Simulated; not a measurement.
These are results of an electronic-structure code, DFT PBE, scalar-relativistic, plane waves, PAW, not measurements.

Cutoff 420 eV; k points 10×10×10 on the computed 4-atom cell (Γ-centred); Gaussian smearing, width 0.10 eV; no spin polarisation.

Structure with the computed forces (eV/Å) in the last three columns:

```xyz
4
Lattice="3.9428 -0.0294 0.0051 -0.0294 3.9031 -0.0112 0.0051 -0.0112 3.8657" Properties=species:S:1:pos:R:3:forces:R:3 pbc="T T T" pressure_GPa=8.54
Zn   -0.0418   -0.0453    0.0344   -0.2510    0.0150   -0.1140
Pt    0.1300    1.9173    1.9030   -2.8050    0.7400   -0.0050
Pt    1.9285    0.0596    1.9666    1.4460   -1.4300   -0.5690
Pt    1.9018    1.9308   -0.0444    1.6100    0.6750    0.6880
```

Stress tensor (GPa, compression positive):

```
 7.41 -0.79  0.20
-0.79  8.69  1.33
 0.20  1.33  9.51
```

Spin–orbit coupling is left out, which can shift energies with elements as heavy as these.

Time and hardware: the PBE single point behind this (4 atoms in its input) needed 51 s of wall time on one thread (processor not recorded). The program was a development build.
